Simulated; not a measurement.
**TlF: relaxation of cell and atoms with PBE**

Crystal: TlF.

```xyz
2
Lattice="0.0000 2.7475 3.0400 2.5900 0.0000 3.0400 2.5900 2.7475 0.0000" Properties=species:S:1:pos:R:3 pbc="T T T"
Tl    0.0000    0.0000    0.0000
F     2.5900    2.7475    3.0400
```

- Program: an electronic-structure code
- Task: relaxation of cell and atoms
- Functional: PBE
- Potentials or basis: all-electron LAPW, scalar-relativistic
- Basis error allowed: 0.001 eV/atom
- k mesh: 8 × 8 × 8
- Occupations: fermi-dirac, width 0.05 eV
- Spin: no spin polarisation
- Target pressure: 2 GPa

```json
{
 "Relaxed volume": "21.71 Å³/atom",
 "Relaxed cell": "a = 3.947 Å, b = 3.945 Å, c = 3.945 Å, α = 60.03°, β = 59.99°, γ = 59.98°",
 "Space group after relaxing (to 0.05 Å)": "Fm-3m (No. 225)",
 "Energy change on relaxing (the enthalpy is what falls)": "-40.6 meV/atom",
 "Ionic steps": "6",
 "Pressure after relaxing": "2.0 GPa",
 "Band gap on the k mesh": "2.06 eV"
}
```

The path:
```csv
step,energy change (eV),largest force (eV/Å),volume (Å³)
1,0.0000,0.0000,43.27
2,-0.0769,0.0000,44.70
3,-0.0743,0.0000,42.97
4,-0.0792,0.0000,43.30
5,-0.0810,0.0000,43.43
6,-0.0812,0.0000,43.43
```

Final structure:
```
Tl F
1.0
     0.00000    2.79047    2.79116
     2.78801    0.00000    2.79116
     2.78801    2.79047    0.00000
Tl F
1 1
Direct
  0.00000 0.00000 0.00000
  0.50000 0.50000 0.50000
```

Run time: 94 s on 1 thread of Arm Neoverse V2, with other jobs on the host, peak memory 0.49 GiB.

Caveat: spin-orbit coupling is left out, which as a rule narrows the gap of such compounds by several tenths of an eV. Zero-point motion and thermal expansion aren't in these numbers.
